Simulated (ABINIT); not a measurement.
A run of ABINIT 10.8.3 (patched build):

run.abi

```
ndtset 2

pp_dirpath "./"
pseudos "La.LDA_PW-JTH.xml, Ru.LDA_PW-JTH.xml, As.LDA_PW-JTH.xml"

acell 3*1.0
rprim
    -3.9501668468     3.9501668468    10.3252427002
     3.9501668468    -3.9501668468    10.3252427002
     3.9501668468     3.9501668468   -10.3252427002
ntypat 3
znucl 57 44 33
natom 5
typat 1 2 2 3 3
xred
            0.0            0.0            0.0
            1/4            3/4            1/2
            3/4            1/4            1/2
   0.6376932900   0.6376932900            0.0
   0.3623067100   0.3623067100            0.0

ecut 408.170794 eV
pawecutdg 30.0

ixc 7

nstep 80

iomode 3
prteig 0
prtebands 0
prtwf 0

kptopt1 1
ngkpt1 6 6 6
nshiftk1 1
shiftk1 0.0 0.0 0.0
nband1 47
occopt1 7
tsmear1 0.00499791
tolvrs1 1.0e-10
prtden1 1

positron2 1
ixcpositron2 31
getden2 1
kptopt2 0
nkpt2 1
kpt2 0.0 0.0 0.0
nband2 1
occopt2 2
occ2 1.0
posocc2 1.0
toldfe2 1.0e-7
nline2 10
nnsclo2 2
optforces2 0
optstress2 0
prtden2 0
```

Potentials or basis: JTH PAW LDA v2.0.

The run is started by

```bash
$ abinit run.abi > log 2>&1
```

Hardware: 1 thread of AMD EPYC 9R45 96-Core Processor (Zen 5), with other jobs on the host.

Question: Estimate the wall time of this run.

Answer: Run time: 3.3 min on 1 thread of AMD EPYC 9R45 96-Core Processor (Zen 5), with other jobs on the host, peak memory 0.22 GiB. Counts: scf iterations 33, mpi ranks 1, k points 30, bands 47, plane waves 1804.
